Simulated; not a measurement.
How much do the gradients of SrCa3Sn4O12 depend on the method?

Cell: a computed structure from the Materials Project (it need not be an observed phase), taken as it stands.

Space group Pm (No. 6); a = 5.6383, b = 8.0507, c = 5.7684 Å, β = 90.03°.

| site | Wyckoff | site symmetry | x | y | z |
| --- | --- | --- | --- | --- | --- |
| Sr | 1a | m | 0.4891 | 0.0000 | 0.5422 |
| Ca2 | 1a | m | 0.0135 | 0.0000 | 0.0503 |
| Ca3 | 1b | m | 0.5106 | 0.5000 | 0.4478 |
| Ca4 | 1b | m | 0.9906 | 0.5000 | 0.9526 |
| Sn5 | 2c | 1 | 0.4996 | 0.2522 | 0.9987 |
| Sn6 | 2c | 1 | 0.0003 | 0.7473 | 0.4999 |
| O9 | 1a | m | 0.6026 | 0.0000 | 0.9780 |
| O10 | 1a | m | 0.9188 | 0.0000 | 0.4600 |
| O11 | 1b | m | 0.3979 | 0.5000 | 0.0373 |
| O12 | 1b | m | 0.1041 | 0.5000 | 0.5423 |
| O13 | 2c | 1 | 0.1953 | 0.1993 | 0.8012 |
| O14 | 2c | 1 | 0.2949 | 0.7944 | 0.2915 |
| O15 | 2c | 1 | 0.7986 | 0.6946 | 0.2032 |
| O16 | 2c | 1 | 0.6977 | 0.3047 | 0.7003 |

One atom of each set is listed.

First run. The numbers come from a DFT calculation (PBE, plane waves and PAW, scalar-relativistic, 420 eV cutoff, Γ-centred 4×3×4 k-points, Fermi–Dirac smearing 0.02 eV).

```
site  V_zz (10²¹ V/m²)     η
  Sr             -5.15  0.35
 Ca2             -2.67  0.02
 Ca3             -2.36  0.16
 Ca4             -2.68  0.02
 Sn5              1.58  0.83
 Sn6             -1.78  0.70
  O9              9.76  0.28
 O10             10.29  0.10
 O11              9.03  0.25
 O12              9.16  0.27
 O13              9.47  0.17
 O14              9.94  0.10
 O15              9.49  0.12
 O16              9.56  0.13
```

Second run. The same atoms and settings, except that the functional is r2SCAN and the cutoff is 500 eV.

**Question.** Given the first result, estimate the second.

**Answer.** 

```csv
site,V_zz,η,change of V_zz
Sr,-5.31,0.35,-0.16
Ca2,-2.73,0.03,-0.06
Ca3,-2.41,0.17,-0.05
Ca4,-2.75,0.03,-0.07
Sn5,1.56,0.80,-0.02
Sn6,-1.71,0.73,+0.07
O9,9.71,0.27,-0.05
O10,10.26,0.11,-0.03
O11,8.96,0.25,-0.07
O12,9.09,0.27,-0.07
O13,9.42,0.16,-0.05
O14,9.91,0.13,-0.03
O15,9.43,0.11,-0.06
O16,9.51,0.11,-0.05
```

The largest change of V_zz is on Sr, from -5.15 to -5.31. In per cent, |V_zz| changes by +3 on Sr, +2 to +3 on Ca, -4 to -2 on Sn, -1 to 0 on O (all sites that start above 0.5). Isomer shifts (Sn against SnO₂, from the density at the nucleus and a line fitted to measured compounds for each functional; the lines scatter by about 0.1 mm/s, so smaller changes between functionals mean little): Sn5 0.13 → 0.12 mm/s; Sn6 0.12 → 0.11 mm/s.

Without spin–orbit coupling (the program notes it for Sn and Sr) the gradients can shift by some per cent, and by up to a factor of two, as the program warns.
For the second run: At this cell the r2SCAN pressure is -6 GPa, so with r2SCAN the cell would shrink if it were relaxed. The entry's cell may itself be off. With these PAW files V_zz is typically within 2 to 3 % of all-electron values, but misses above 10 % occur on Sn.

Run times: of two timed runs behind this (inputs of 20 atoms), the shorter took 61 s of wall time and the longer 2.1 min, on one thread of Intel Xeon Platinum 8375C (Ice Lake). Launch command: `dft run input.yaml --threads 1 --pin off --max-ram 2560MiB --backend cpu --events-out ev --progress --plain --runs-dir out`. The hosts were shared with other jobs. The program was a development build.
